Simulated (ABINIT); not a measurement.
# HgS (Fm-3m) in ABINIT: further runs

The runs below take HgS through band structure, with BP86, LDA-PZ.

Program: ABINIT 10.8.3 (patched build). These are calculated values, not measurements. Logs are shortened: lines on timing, memory, paths and dates and some standing lists are left out, and cuts for length are marked. The log counts tension as positive stress, the text compression.

## (1) The crystal as given

It takes space group Fm-3m (No. 225, cubic). Conventional cell: a = 5.582 Å, b = 5.582 Å, c = 5.582 Å, α = 90.00°, β = 90.00°, γ = 90.00°. Hg (site symmetry m-3m) has 6 S at 2.79 Å as nearest neighbours. Around S (site symmetry m-3m) lie 6 Hg at 2.79 Å.

Measurements of this composition are mostly on another form, of space group No. 152.

## (2) Band structure, BP86

Input file run.abi:

```
ndtset 2

pp_dirpath "./"
pseudos "Hg.GGA_PBE-JTH.xml, S.GGA_PBE-JTH.xml"

acell 7.4582533622 7.4582533622 7.4582533622
rprim
     0.0000000000     0.7071067812     0.7071067812
     0.7071067812     0.0000000000     0.7071067812
     0.7071067812     0.7071067812     0.0000000000
ntypat 2
znucl 80 16
natom 2
typat 1 2
xred
     0.0000000000     0.0000000000     0.0000000000
     0.5000000000     0.5000000000     0.5000000000

ecut 544.227725 eV
pawecutdg 40.0

ixc -106132

occopt 3
tsmear 0.05 eV

nstep 100

iomode 3
prtwf 0
prteig 0
prtebands 0
prtden1 1
prtvha1 1
prtvclmb1 1
prtpot1 1

kptopt1 1
ngkpt1 8 8 8
nshiftk1 1
shiftk1 0.0 0.0 0.0
nband1 13
tolvrs1 1.0e-9

iscf2 -2
getden2 1
nband2 17
nbdbuf2 2
tolwfr2 1.0e-12
kptopt2 -9
ndivsm2 5
prteig2 1
prtvol2 -3
kptbounds2
     0.0000000000     0.0000000000     0.0000000000
     0.5000000000     0.0000000000     0.5000000000
     0.5000000000     0.2500000000     0.7500000000
     0.3750000000     0.3750000000     0.7500000000
     0.0000000000     0.0000000000     0.0000000000
     0.5000000000     0.5000000000     0.5000000000
     0.6250000000     0.2500000000     0.6250000000
     0.5000000000     0.2500000000     0.7500000000
     0.5000000000     0.5000000000     0.5000000000
     0.3750000000     0.3750000000     0.7500000000
```

Potentials or basis: JTH PAW PBE v2.0.

The run is started by

```console
> abinit run.abi > log 2>&1
```

run.abo:

```text
.Version 10.8.3 of ABINIT
 DATASET    1 : space group Fm -3 m (#225); Bravais cF (face-center cubic)
================================================================================
 Values of the parameters that define the memory need for DATASET  1.
     intxc =       0    ionmov =       0      iscf =      17    lmnmax =      18
     lnmax =       6     mgfft =      30  mpssoang =       3    mqgrid =    3001
     natom =       2  nloc_mem =       2    nspden =       1   nspinor =       1
    nsppol =       1      nsym =      48    n1xccc =       1    ntypat =       2
    occopt =       3   xclevel =       2
       mpw =        1283          nfft =       27000          nkpt =          29
 PAW method is used; the additional fine FFT grid is defined by:
   mgfftf=        45    nfftf =     91125
================================================================================
================================================================================

 DATASET    2 : space group Fm -3 m (#225); Bravais cF (face-center cubic)
================================================================================
 Values of the parameters that define the memory need for DATASET  2.
     intxc =       0    ionmov =       0      iscf =      -2    lmnmax =      18
     lnmax =       6     mgfft =      30  mpssoang =       3    mqgrid =    3001
     natom =       2  nloc_mem =       2    nspden =       1   nspinor =       1
    nsppol =       1      nsym =      48    n1xccc =       1    ntypat =       2
    occopt =       3   xclevel =       2
       mpw =        1283          nfft =       27000          nkpt =          87
 PAW method is used; the additional fine FFT grid is defined by:
   mgfftf=        45    nfftf =     91125
================================================================================
================================================================================

--------------------------------------------------------------------------------
------------- Echo of variables that govern the present computation ------------
--------------------------------------------------------------------------------
 -outvars: echo values of preprocessed input variables --------
            acell      7.4582533622E+00  7.4582533622E+00  7.4582533622E+00 Bohr
              amu      2.00590000E+02  3.20660000E+01
             ecut      2.00000000E+01 Hartree
           getden1          0
           getden2          1
             iscf1         17
             iscf2         -2
              ixc     -106132
           jdtset        1    2
           kptopt1          1
           kptopt2         -9
         kptrlatt        8    0    0      0    8    0      0    0    8
          kptrlen1     5.96660269E+01
          kptrlen2     3.00000000E+01
            natom           2
            nband1         13
            nband2         17
           nbdbuf1          0
           nbdbuf2          2
           ndtset           2
           ndivsm1          0
           ndivsm2          5
            ngfft          30      30      30
          ngfftdg          45      45      45
             nkpt1         29
             nkpt2         87
            nstep         100
             nsym          48
           ntypat           2
           occopt           3
        pawecutdg      4.00000000E+01 Hartree
         pawxcdev           0
        prtebands           0
           prteig1          0
           prteig2          1
           prtpot1          1
           prtpot2          0
         prtvclmb1          1
         prtvclmb2          0
           prtvha1          1
           prtvha2          0
           prtvol1          0
           prtvol2         -3
            prtwf           0
            rprim      0.0000000000E+00  7.0710678120E-01  7.0710678120E-01
                       7.0710678120E-01  0.0000000000E+00  7.0710678120E-01
                       7.0710678120E-01  7.0710678120E-01  0.0000000000E+00
           shiftk1     0.00000000E+00  0.00000000E+00  0.00000000E+00
           shiftk2     5.00000000E-01  5.00000000E-01  5.00000000E-01
          spgroup         225
[... 245 lines left out ...]

 Coarse grid specifications (used for wave-functions):

 getcut: wavevector=  0.0000  0.0000  0.0000  ngfft=  30  30  30
         ecut(hartree)=     20.000   => boxcut(ratio)=   2.00026

 Fine grid specifications (used for densities):

 getcut: wavevector=  0.0000  0.0000  0.0000  ngfft=  45  45  45
         ecut(hartree)=     40.000   => boxcut(ratio)=   2.07215
--------------------------------------------------------------------------------

================================================================================
 Non-SCF case, kpt    1 (  0.00000  0.00000  0.00000), residuals and eigenvalues=
  5.98E-13  4.49E-13  7.89E-13  5.74E-13  8.77E-13  6.60E-13  9.07E-13  4.25E-13
  1.56E-13  5.97E-13  5.25E-13  5.62E-13  4.22E-13  3.95E-13  9.96E-13  6.44E-13
  2.72E-12
 -3.2326E-01 -6.7126E-02 -6.7126E-02 -6.7126E-02 -6.7042E-02 -6.7042E-02
  1.1553E-01  1.1553E-01  1.1553E-01  1.2539E-01  5.1342E-01  5.1342E-01
  5.1342E-01  5.5962E-01  5.5962E-01  5.5962E-01  5.6579E-01
 Non-SCF case, kpt    2 (  0.03571  0.00000  0.03571), residuals and eigenvalues=
  5.44E-13  3.12E-13  7.77E-13  6.86E-13  7.59E-13  8.87E-13  7.75E-13  9.12E-13
  7.90E-13  7.69E-13  9.69E-13  7.48E-13  4.37E-13  8.74E-13  7.70E-13  2.27E-11
  1.71E-10
[... 584 lines left out ...]
 Non-SCF case, kpt   86 (  0.38889  0.38889  0.72222), residuals and eigenvalues=
  8.20E-13  5.75E-13  2.94E-13  7.24E-13  8.58E-13  6.77E-13  8.27E-13  3.29E-13
  3.39E-13  8.47E-13  5.73E-13  8.40E-13  4.92E-13  6.74E-13  9.48E-13  3.17E-09
  8.75E-06
 -2.8465E-01 -7.8616E-02 -7.6057E-02 -6.4469E-02 -5.3990E-02 -4.7210E-02
  4.3035E-03  3.9891E-02  1.1353E-01  2.0083E-01  3.8952E-01  4.4933E-01
  4.5539E-01  5.4875E-01  6.0837E-01  7.0251E-01  7.5715E-01
 Non-SCF case, kpt   87 (  0.37500  0.37500  0.75000), residuals and eigenvalues=
  9.39E-13  5.97E-13  9.97E-13  9.67E-13  5.15E-13  2.60E-13  6.67E-13  4.00E-13
  4.85E-13  2.93E-13  9.47E-13  9.84E-13  5.17E-13  6.80E-13  9.87E-13  1.73E-10
  1.15E-04
 -2.8522E-01 -7.7216E-02 -7.4014E-02 -6.2493E-02 -5.3549E-02 -4.4308E-02
  1.1439E-02  2.8645E-02  1.0649E-01  1.8925E-01  3.9651E-01  4.5555E-01
  4.6804E-01  5.4217E-01  6.1474E-01  7.0246E-01  7.6169E-01

--- !ResultsGS
iteration_state: {dtset: 2, }
comment   : Summary of ground state results
lattice_vectors:
- [  0.0000000,   5.2737815,   5.2737815, ]
- [  5.2737815,   0.0000000,   5.2737815, ]
- [  5.2737815,   5.2737815,   0.0000000, ]
lattice_lengths: [   7.45825,    7.45825,    7.45825, ]
lattice_angles: [ 60.000,  60.000,  60.000, ] # degrees, (23, 13, 12)
lattice_volume:   2.9335696E+02
convergence: {deltae:  0.000E+00, res2:  0.000E+00, residm:  9.995E-13, diffor:  0.000E+00, }
etotal    :  -5.25996290E+01
entropy   :   0.00000000E+00
fermie    :   1.60334555E-01
cartesian_stress_tensor: null
pressure_GPa: null
xred      :
- [  0.0000E+00,   0.0000E+00,   0.0000E+00, Hg]
- [  5.0000E-01,   5.0000E-01,   5.0000E-01,  S]
cartesian_forces: null
force_length_stats: {min: null, max: null, mean: null, }
...

 Integrated electronic density in atomic spheres:
 ------------------------------------------------
 Atom  Sphere_radius  Integrated_density
    1        2.40020          9.87893221
    2        1.90380          3.48971104

================================================================================

 ----iterations are completed or convergence reached----

 Mean square residual over all n,k,spin=   67.382E-14; max=  99.948E-14
 reduced coordinates (array xred) for    2 atoms
       0.000000000000      0.000000000000      0.000000000000
       0.500000000000      0.500000000000      0.500000000000

 cartesian coordinates (angstrom) at end:
    1      0.00000000000000     0.00000000000000     0.00000000000000
    2      2.79076499817449     2.79076499817449     2.79076499817449
 length scales=  7.458253362200  7.458253362200  7.458253362200 bohr
              =  3.946737709739  3.946737709739  3.946737709739 angstroms
 Eigenvalues (hartree) for nkpt=  87  k points:
 kpt#   1, nband= 17, wtk=  1.00000, kpt=  0.0000  0.0000  0.0000 (reduced coord)
  -0.32326   -0.06713   -0.06713   -0.06713   -0.06704   -0.06704    0.11553    0.11553
   0.11553    0.12539    0.51342    0.51342    0.51342    0.55962    0.55962    0.55962
   0.56579
 kpt#   2, nband= 17, wtk=  1.00000, kpt=  0.0357  0.0000  0.0357 (reduced coord)
  -0.32273   -0.06777   -0.06724   -0.06702   -0.06702   -0.06697    0.10080    0.11521
   0.11521    0.14255    0.50744    0.50874    0.50874    0.53830    0.56647    0.56647
   0.57359
 kpt#   3, nband= 17, wtk=  1.00000, kpt=  0.0714  0.0000  0.0714 (reduced coord)
  -0.32116   -0.06987   -0.06758   -0.06674   -0.06671   -0.06671    0.08485    0.11422
   0.11422    0.16550    0.49505    0.49954    0.49954    0.50020    0.58207    0.58207
   0.59141
 kpt#   4, nband= 17, wtk=  1.00000, kpt=  0.1071  0.0000  0.1071 (reduced coord)
  -0.31865   -0.07307   -0.06812   -0.06638   -0.06618   -0.06618    0.07171    0.11251
   0.11251    0.18932    0.46056    0.48161    0.49087    0.49087    0.60134    0.60135
   0.61389
 kpt#   5, nband= 17, wtk=  1.00000, kpt=  0.1429  0.0000  0.1429 (reduced coord)
[... 317 lines left out ...]
   0.12958    0.22789    0.36282    0.42565    0.43937    0.56772    0.60388    0.67580
   0.72090
 kpt#  85, nband= 17, wtk=  1.00000, kpt=  0.4028  0.4028  0.6944 (reduced coord)
  -0.28418   -0.08076   -0.07819   -0.06735   -0.05441   -0.05041   -0.00329    0.05669
   0.12133    0.21370    0.37811    0.44094    0.44382    0.55789    0.60495    0.69227
   0.73850
 kpt#  86, nband= 17, wtk=  1.00000, kpt=  0.3889  0.3889  0.7222 (reduced coord)
  -0.28465   -0.07862   -0.07606   -0.06447   -0.05399   -0.04721    0.00430    0.03989
   0.11353    0.20083    0.38952    0.44933    0.45539    0.54875    0.60837    0.70251
   0.75715
 kpt#  87, nband= 17, wtk=  1.00000, kpt=  0.3750  0.3750  0.7500 (reduced coord)
  -0.28522   -0.07722   -0.07401   -0.06249   -0.05355   -0.04431    0.01144    0.02864
   0.10649    0.18925    0.39651    0.45555    0.46804    0.54217    0.61474    0.70246
   0.76169

== END DATASET(S) ==============================================================
================================================================================

 -outvars: echo values of variables after computation  --------
            acell      7.4582533622E+00  7.4582533622E+00  7.4582533622E+00 Bohr
           etotal1    -5.2599629037E+01
            fcart1    -0.0000000000E+00 -0.0000000000E+00 -0.0000000000E+00
                      -0.0000000000E+00 -0.0000000000E+00 -0.0000000000E+00
            rprim      0.0000000000E+00  7.0710678120E-01  7.0710678120E-01
                       7.0710678120E-01  0.0000000000E+00  7.0710678120E-01
                       7.0710678120E-01  7.0710678120E-01  0.0000000000E+00
           strten1    -3.9537838572E-06 -3.9537838572E-06 -3.9537838572E-06
                       0.0000000000E+00  0.0000000000E+00  0.0000000000E+00
           xangst      0.0000000000E+00  0.0000000000E+00  0.0000000000E+00
                       2.7907649982E+00  2.7907649982E+00  2.7907649982E+00
             xred      0.0000000000E+00  0.0000000000E+00  0.0000000000E+00
                       5.0000000000E-01  5.0000000000E-01  5.0000000000E-01
 Calculation completed.
```

Run time: 68 s. Hardware: 1 thread of Arm Neoverse V2, shared host; peak memory 0.13 GiB.

Results:

| Property | Result |
| --- | --- |
| Free energy | -1431.3088 eV |
| Pressure | 0.1 GPa |
| Band gap on the k mesh | none (metal or under the smearing width) |
| Valence electrons inside the program's atomic spheres | Hg 9.88; S 3.49 |

Levels at the corners of the path, in eV from the Fermi level:
| point | band 5 | band 6 | band 7 | band 8 | band 9 | band 10 | band 11 | band 12 | band 13 | band 14 |
| --- | --- | --- | --- | --- | --- | --- | --- | --- | --- | --- |
| Γ | -6.19 | -6.19 | -1.22 | -1.22 | -1.22 | -0.95 | 9.61 | 9.61 | 9.61 | 10.87 |
| X | -5.77 | -5.20 | -4.29 | -2.43 | -2.43 | -1.70 | 6.78 | 8.99 | 10.48 | 10.48 |
| W | -5.77 | -5.38 | -3.61 | -3.21 | -3.21 | 2.10 | 6.29 | 7.42 | 7.42 | 12.43 |
| K | -5.82 | -5.57 | -4.05 | -3.58 | -1.47 | 0.79 | 6.43 | 8.03 | 8.37 | 10.39 |
| Γ | -6.19 | -6.19 | -1.22 | -1.22 | -1.22 | -0.95 | 9.61 | 9.61 | 9.61 | 10.87 |
| L | -5.87 | -5.87 | -4.85 | 0.11 | 0.11 | 3.21 | 4.64 | 5.61 | 5.61 | 12.23 |
| U | -5.82 | -5.57 | -4.05 | -3.58 | -1.47 | 0.79 | 6.43 | 8.03 | 8.37 | 10.39 |
| W | -5.77 | -5.38 | -3.61 | -3.21 | -3.21 | 2.10 | 6.29 | 7.42 | 7.42 | 12.43 |
| L | -5.87 | -5.87 | -4.85 | 0.11 | 0.11 | 3.21 | 4.64 | 5.61 | 5.61 | 12.23 |
| K | -5.82 | -5.57 | -4.05 | -3.58 | -1.47 | 0.79 | 6.43 | 8.03 | 8.37 | 10.39 |

Caveat: the PAW data sets were made with another functional, which shifts forces and pressure a little; spin-orbit coupling is left out, which moves the levels of the heavy elements.

## (3) Band structure, LDA-PZ

run.abi: that of step 2 with these lines changed.

```diff
@@ -3,5 +3,5 @@
 pp_dirpath "./"
-pseudos "Hg.GGA_PBE-JTH.xml, S.GGA_PBE-JTH.xml"
+pseudos "Hg.LDA_PW-JTH.xml, S.LDA_PW-JTH.xml"
 
-acell 7.4582533622 7.4582533622 7.4582533622
+acell 3.9467377124 3.9467377124 3.9467377124 Angstrom
 rprim
@@ -14,13 +14,13 @@
 typat 1 2
-xred
+xcart
      0.0000000000     0.0000000000     0.0000000000
-     0.5000000000     0.5000000000     0.5000000000
+     2.7907650000     2.7907650000     2.7907650000 Angstrom
 
-ecut 544.227725 eV
+ecut 20.0
 pawecutdg 40.0
 
-ixc -106132
+ixc 2
 
 occopt 3
-tsmear 0.05 eV
+tsmear 0.00183747
 
@@ -33,5 +33,2 @@
 prtden1 1
-prtvha1 1
-prtvclmb1 1
-prtpot1 1
```

Potentials or basis: JTH PAW LDA v2.0.

The run is started by

```console
> abinit run.abi > log 2>&1
```

It took 68 s on 1 thread of Arm Neoverse V2, shared host; peak memory 0.11 GiB.

It converged, with:

```yaml
Free_energy: -1435.5854 eV
Pressure: -7.0 GPa
Band_gap_on_the_k_mesh: none (metal or under the smearing width)
Valence_electrons_inside_the_program's_atomic_spheres: Hg 9.87; S 3.46
```

Levels at the corners of the path, in eV from the Fermi level:
| point | band 7 | band 8 | band 9 | band 10 | band 11 | band 12 |
| --- | --- | --- | --- | --- | --- | --- |
| Γ | -1.24 | -1.24 | -1.24 | -1.10 | 9.47 | 9.47 |
| X | -4.40 | -2.48 | -2.48 | -1.85 | 6.56 | 8.77 |
| W | -3.71 | -3.27 | -3.27 | 2.06 | 6.11 | 7.22 |
| K | -4.14 | -3.66 | -1.50 | 0.68 | 6.23 | 7.83 |
| Γ | -1.24 | -1.24 | -1.24 | -1.10 | 9.47 | 9.47 |
| L | -4.89 | 0.11 | 0.11 | 2.97 | 4.57 | 5.44 |
| U | -4.14 | -3.66 | -1.50 | 0.68 | 6.23 | 7.83 |
| W | -3.71 | -3.27 | -3.27 | 2.06 | 6.11 | 7.22 |
| L | -4.89 | 0.11 | 0.11 | 2.97 | 4.57 | 5.44 |
| K | -4.14 | -3.66 | -1.50 | 0.68 | 6.23 | 7.83 |

Caveat: spin-orbit coupling is left out, which moves the levels of the heavy elements.

[end of part 1 of 2]
